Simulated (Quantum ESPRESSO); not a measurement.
# ZrPbO3 under changes of volume

One of the cells (14.359 Å³/atom); the others are scaled copies at fixed shape and fractional positions:

```
Pb Zr O
1.0
     4.13400    0.00000    0.00000
     0.00000    2.94500    2.94850
     0.00000   -2.94500    2.94850
Pb Zr O
1 1 3
Direct
  0.00000 0.00000 0.00000
  0.50000 0.53100 0.53100
  0.00000 0.52000 0.52000
  0.50000 0.03800 0.51800
  0.50000 0.51800 0.03800
```

| Quantity | Value |
| --- | --- |
| Program | Quantum ESPRESSO 7.5 |
| Functional | LDA |
| Potentials or basis | GBRV 1.5 LDA |
| Cutoff | 612 eV |
| Density cutoff | 4898 eV |
| k mesh | 7 × 7 × 7 |
| Occupations | fermi-dirac, width 0.05 eV |
| Spin | no spin polarisation |

| volume (Å³/atom) | energy over the lowest point (meV/atom) | pressure (GPa) | gap on the mesh (eV) |
| --- | --- | --- | --- |
| 13.497 | 6.58 | 5.6 | 2.74 |
| 13.784 | 0.00 | 1.5 | 2.71 |
| 14.072 | 0.42 | -2.2 | 2.63 |
| 14.359 | 7.12 | -5.5 | 2.56 |
| 14.646 | ? | ? | ? |
| 14.933 | 36.72 | -11.1 | 2.43 |
| 15.220 | 58.53 | -13.5 | 2.37 |

What does the run at 14.646 Å³/atom give?

Energy over the lowest point 19.41 meV/atom; pressure -8.5 GPa; gap on the mesh 2.49 eV.

Worked out: A Birch-Murnaghan fit of order 3 (a polynomial in V^(-2/3)) to the other rows has its minimum at 13.91 Å³/atom with B0 = V·E''(V) = 180 GPa and B' = 4.4 at fixed shape and positions, which overstates the stiffness. It gives 19.41 meV/atom at 14.646 Å³/atom, against the run's 19.41, and -dE/dV = -8.3 GPa, against -8.5. A parabola through the other rows of the gap, of slope -3.39 eV per unit of ln V there, gives 2.50 eV, against the run's 2.49.

Energies are extrapolated to zero smearing.

Caveats: spin-orbit coupling is left out, which as a rule narrows the gap of such compounds by several tenths of an eV; an odd mesh through Γ misses points on the zone boundary, where band edges often lie.

Cost: 7 timed runs behind this (LDA single point; inputs of 5 atoms) took 64 to 72 s of wall time each (median 70 s), on 2 MPI ranks of Intel Xeon Platinum 8488C (Sapphire Rapids). Launch command: `OMP_NUM_THREADS=1 mpirun -n 2 pw.x -nk 2 -in pw.in > pw.out`. The hosts were shared with other jobs, which can slow a run.
